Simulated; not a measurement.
Input and command of a calculation (plane waves; scalar-relativistic PAW potentials unless the input names others):

```yaml
crystal:
  lattice:
    - [3.9368285955, 0.0, -0.00779155]
    - [0.0, 3.9368363058, 0.0]
    - [-1.9725576166, 0.0, 2.1251123705]
  atoms:
    - { symbol: Au, position: [0.0, 0.0, 0.0] }
    - { symbol: Au, position: [0.5, 0.5, 0.0] }
basis:
  ecutwfc: 420
kpoints:
  mp_grid: { grid: [9, 9, 16] }
hamiltonian:
  xc: lda
  pseudopotentials: { kind: nc }
scf:
  occupations: { method: gaussian, width: 0.1 }
  max_iter: 50
output:
  forces: true
  eigenvalues: true
  stress: true
magnetization:
  spin_polarized: true
  spin_orbit: true
```

```bash
dft run input.yaml --threads 4 --pin off --max-ram 8192MiB --backend cpu --events-out ev --progress --plain --runs-dir out
```

Q: Will this input run?

A: The program refuses it, because of spin-orbit coupling on scalar files and without noncollinear: true (magnetization: not typed → {"spin_polarized": true, "spin_orbit": true}; hamiltonian.pseudopotentials: not typed → {"kind": "nc"}). Without those keys it is accepted.

Abridged log:
```
Error: 2 input errors — fix all and re-run
  1. inconsistent input (magnetization.spin_orbit, magnetization.noncollinear): true requires noncollinear: true — spin–orbit coupling acts on 2-spinor wavefunctions; set both flags
  2. inconsistent input (magnetization.spin_orbit, hamiltonian.pseudopotentials.kind): true requires a fully-relativistic hamiltonian.pseudopotentials.kind (nc_fr or paw_fr), or kind: all_electron without datasets and paw, which then solves Dirac's equation on LAPW. paw_fr resolves this project's PAW files (source: dft) by j as it reads them
```